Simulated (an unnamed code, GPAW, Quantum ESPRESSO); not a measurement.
# Pt3Ni: energy against volume and a worked fit

```cif
data_structure
_symmetry_space_group_name_H-M 'Pm-3m'
_symmetry_Int_Tables_number 221
_cell_length_a 3.8550
_cell_length_b 3.8550
_cell_length_c 3.8550
_cell_angle_alpha 90.000
_cell_angle_beta 90.000
_cell_angle_gamma 90.000
_cell_volume 57.29
loop_
_atom_site_label
_atom_site_type_symbol
_atom_site_symmetry_multiplicity
_atom_site_Wyckoff_symbol
_atom_site_fract_x
_atom_site_fract_y
_atom_site_fract_z
_atom_site_occupancy
Pt1 Pt 3 c 0.50000 0.50000 0.00000 1
Ni1 Ni 1 a 0.00000 0.00000 0.00000 1
```

The cell comes from a database or a generator and needn't be the stable form of this composition.

The cell was scaled at fixed shape and fractions and run with the unnamed code, all-electron LAPW, scalar-relativistic; PBEsol, k mesh 7 × 7 × 7 on the cell of 4 atoms, fermi-dirac occupations of 0.05 eV, collinear spin, ferromagnetic start, no spin-orbit coupling. Energies are those that the program minimises, any entropy of the smearing included. For a metal such a mesh isn't converged to the digits shown. The magnetic state is the one that the start led to, which needn't be the lowest.

| V (Å³/atom) | energy over the lowest row (meV/atom) |
| --- | --- |
| 13.4634 | 16.97 |
| 13.7498 | ? |
| 14.0363 | 0.00 |
| 14.3227 | 6.72 |
| 14.6092 | 21.95 |
| 14.8956 | 44.64 |
| 15.1821 | 73.89 |

Question: Fit the third-order Birch-Murnaghan form, give V0, B0 and B′, and predict the energy left open.

Answer: With y = (V0/V)^(2/3), E = E0 + (9 V0 B0/16) [(y - 1)³ B′ + (y - 1)² (6 - 4y)]. Least squares through the rows shown give V0 = 13.9754 Å³/atom, E0 = -0.22 meV, B0 = 271.4 GPa (1 eV/Å³ = 160.218 GPa) and B′ = 5.33, with a largest miss of 0.01 meV. At V = 13.7498 the form with these constants gives 2.97 meV; the run gave 2.98 meV an atom. Other set-ups at this level, from all their volumes (Å³/atom, GPa): GPAW, PAW data sets generated for this functional: V0 13.995, B0 268.7; Quantum ESPRESSO, GBRV 1.5 PBEsol: V0 13.960, B0 272.2.

Wall-clock times with 4 atoms in the input: PBEsol equation of state in the unnamed code, 4.7 min on 4 threads of Arm Neoverse V1. The hosts were shared, and the unnamed code was a development build. The version of Quantum ESPRESSO was 7.5.
